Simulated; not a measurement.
The calculation used an electronic-structure code, DFT PBE, scalar-relativistic, plane waves, PAW. All cells share a 420 eV cutoff and Γ-centred k meshes spaced at most about 0.3 Å⁻¹ (about 0.25 or finer for metals, 2π included). No spin polarisation.

All energies are static (0 K, no zero-point motion).

Two forms of BiBr3 were relaxed alike.

A.

```yaml
crystal:
  lattice:
    - [0.00000, 3.75712, 3.75712]
    - [3.75712, 0.00000, 3.75712]
    - [3.75712, 3.75712, 0.00000]
  atoms:
    - { symbol: Bi, position: [0.00000, 0.00000, 0.00000] }
    - { symbol: Br, position: [0.50000, 0.50000, 0.50000] }
    - { symbol: Br, position: [0.25000, 0.25000, 0.25000] }
    - { symbol: Br, position: [0.75000, 0.75000, 0.75000] }
```

B.

```yaml
crystal:
  lattice:
    - [4.77006, 0.00000, 0.00000]
    - [0.00000, 4.77006, 0.00000]
    - [0.00000, 0.00000, 4.77006]
  atoms:
    - { symbol: Bi, position: [0.00000, 0.00000, 0.00000] }
    - { symbol: Br, position: [0.00000, 0.50000, 0.50000] }
    - { symbol: Br, position: [0.50000, 0.00000, 0.50000] }
    - { symbol: Br, position: [0.50000, 0.50000, 0.00000] }
```

Question: Which form is favoured at zero pressure, and by what margin per atom?

Answer: A is lower, by 175 meV/atom. A has the BiF3 (D0_3) type, space group Fm-3m (No. 225), 26.5 Å³/atom and a gap of 0.40 eV on its mesh; B has space group Pm-3m (No. 221), 27.1 Å³/atom and no gap. Counting Br atoms around Bi (those within 1.25 times the shortest such distance or 1.15 times the sum of covalent radii; a plus sign parts nearer from farther groups; the shortest distance is added where it is long for a bond), A has Bi 8+6 from 3.3 Å and B has Bi 12 from 3.4 Å. In A, Bi is surrounded by 8 Br at 3.25 Å and 6 Br at 3.76 Å; Br on a site of symmetry m-3m has 8 Br at 3.25 Å and 6 Bi at 3.76 Å; Br on a site of symmetry -43m has 4 Bi at 3.25 Å, 4 Br at 3.25 Å and 6 Br at 3.76 Å. In B, Bi is surrounded by 12 Br at 3.37 Å; around Br lie 4 Bi at 3.37 Å and 8 Br at 3.37 Å. Both come from invented guesses. The lowest form computed isn't among them: it has space group C2/m (No. 12), 43.4 Å³/atom, is reached from a cell as deposited in COD and lies 0.58 eV/atom below the best shown.

Spin–orbit coupling, which can matter for Bi, is left out. Kohn–Sham gaps at this level usually fall short of measured ones. The missing spin–orbit coupling can work the other way here. The zero gap of Pm-3m may come from the functional, which often closes small gaps. Cells relaxed within their symmetry can be saddle points. Some candidate types were left out of the draw beforehand, so a known form may be missing.
